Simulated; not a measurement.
## SrCd: strain energy, fitted

SrCd, Pm-3m, a = 4.072 Å. The structure is a COD entry; whether it is the stable form wasn't checked. The program: PBE, PAW, 420 eV, Γ-centred 10×10×10 mesh on 2 atoms, Gaussian smearing 0.10 eV; no spin polarisation. Series: shear of c along a, cell held, atoms fixed by symmetry; x is the strain in per cent (engineering shear). y is the free energy over the unstrained cell, V0 = 33.763 Å³/atom. Symmetry makes y even in x.

| x (%) | y (meV/atom) |
| --- | --- |
| 0.0 | 0.00 |
| 2.0 | 0.80 |
| 4.0 | 3.23 |
| 6.0 | 7.41 |
| 8.0 | 13.35 |
| 12.0 | ? |

Question: Fit y = c2 x² + c4 x⁴ to the other rows, turn c2 into a modulus, and predict the missing energy.

Answer: Least squares on the rows shown. y = 0.20119 x² + 0.00011660 x⁴. In eV per unit strain² c2 is 2.012; this is the shear stiffness (E = ½ C V0 γ²): 2 × 2.012 × 160.2 / (33.763) = 19.1 GPa. At x = 12.0 the fit asked for gives 31.39 meV/atom. The run gave 30.30 meV/atom, so the fit is 1.09 meV/atom too high, 3.6 % of the span of the series, against an rms of 0.01 meV/atom on the fitted rows. The row lies outside the fitted range. With a term in x⁶ added, a fit to the same known rows predicts 28.81 meV/atom, which misses by about as much or more on the other side: the known rows don't fix the higher terms.

Run times: 6 of the runs behind this (PBE single point; inputs of 2 atoms) took 2.7 to 10 s of wall time each (median 9.4 s), on one thread (processor not recorded). The program was a development build.
